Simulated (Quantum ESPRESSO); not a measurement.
KNbO3:

```
CELL_PARAMETERS angstrom
4.02918 0.00000 0.00000
0.00000 4.02918 0.00000
0.00000 0.00000 4.02918
ATOMIC_POSITIONS crystal
Nb 0.50000 0.50000 0.50000
K 0.00000 0.00000 0.00000
O 0.50000 0.50000 0.00000
O 0.50000 0.00000 0.50000
O 0.00000 0.50000 0.50000
```

Measurements of this composition are mostly on another form, of space group No. 38.

Base run:

| Quantity | Value |
| --- | --- |
| Program | Quantum ESPRESSO 7.5 |
| Functional | LDA |
| Potentials or basis | PseudoDojo 0.4.1 SR LDA standard |
| Cutoff | 1143 eV |
| Density cutoff | 4572 eV |
| k mesh | 5 × 5 × 5 |
| Occupations | fermi-dirac, width 0.05 eV |
| Spin | no spin polarisation |

Its results: band gap on the k mesh 1.55 eV, indirect (least direct gap 2.10 eV); pressure -10.5 GPa.

Task: The run is repeated on the same cell with these changes: functional from LDA to PBE; potentials or basis from PseudoDojo 0.4.1 SR LDA standard to PseudoDojo 0.4.1 SR PBE standard. What comes out?

Result: Band gap on the k mesh 1.63 eV, indirect (least direct gap 2.18 eV); pressure -0.7 GPa.

Caveats: the Wannier minimisation didn't converge; the mesh misses the band edges, which the band path finds closer together.

Cost: two timed runs behind this (inputs of 5 atoms) took 8.8 min of wall time each, on one thread of Arm Neoverse V2. The hosts were shared with other jobs.
